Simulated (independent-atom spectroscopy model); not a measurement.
Simulated microprobe data: single-scattering Monte Carlo (8000 tracks, Dirac elastic cross sections, Joy-Luo stopping), k-ratios against notional pure-element standards, absorption on the way out, no fluorescence or Coster-Kronig feeding. H to Be give no line.

Q: At 20 keV and take-off angle 52.5° a compound of density 3.955 g/cm³ gives the k-ratios Mn Kα 0.395, Al Kα 0.412. It holds only these elements. What is its simplest formula?

A: The composition follows by iterating the matrix correction: Mn₄Al₁₁, with mass fractions Mn 42.6 %, Al 57.4 %. The matrix corrections, mass fraction over k-ratio, are Mn 1.08, Al 1.39; the escaping fractions of the generated X-rays are Mn 0.97, Al 0.59.

Run: 0.96 s of CPU time on 1 thread of Intel(R) Xeon(R) Processor @ 2.60GHz (shared host), peak memory 0.87 GiB. The time includes the standards where they had not yet been cached.
